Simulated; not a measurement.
**LaP under changes of volume**

One of the cells (27.339 Å³/atom); the others are scaled copies at fixed shape and fractional positions:

```
La P
1.0
     0.00000    3.01250    3.01250
     3.01250    0.00000    3.01250
     3.01250    3.01250    0.00000
La P
1 1
Cartesian
  0.0000 0.0000 0.0000
  3.0125 3.0125 3.0125
```

| Property | Result |
| --- | --- |
| Program | unnamed code |
| Functional | LDA |
| Potentials or basis | all-electron LAPW, scalar-relativistic |
| Cutoff | 151 eV (chosen from the basis error) |
| Basis error allowed | 0.001 eV/atom |
| k mesh | 8 × 8 × 8 |
| Occupations | fermi-dirac, width 0.05 eV |
| Spin | no spin polarisation |

```csv
volume (Å³/atom),energy over the lowest point (meV/atom),pressure (GPa)
25.699,2.33,1.6
26.245,0.00,-0.2
26.792,3.30,-1.8
27.339,11.70,-3.2
27.886,24.76,-4.5
28.432,?,?
28.979,63.13,-6.7
```

**Question.** What does the run at 28.432 Å³/atom give?

**Answer.** Energy over the lowest point 42.03 meV/atom; pressure -5.7 GPa.

Worked out: A Birch-Murnaghan fit of order 3 (a polynomial in V^(-2/3)) to the other rows has its minimum at 26.19 Å³/atom with B0 = V·E''(V) = 80 GPa and B' = 3.6. It gives 42.01 meV/atom at 28.432 Å³/atom, against the run's 42.03, and -dE/dV = -5.6 GPa, against -5.7.

Energies are extrapolated to zero smearing.

Time and hardware: 7 timed runs behind this (LDA single point; inputs of 2 atoms) took 2.3 to 3.6 s of wall time each (median 2.5 s), on 2 threads of AMD EPYC 7R43 (Zen 3). Launch command: `dft run input.yaml --threads 2 --pin off --max-ram 6144MiB --backend cpu --events-out ev --progress --plain --runs-dir out`. The hosts were shared with other jobs. The program was a development build.
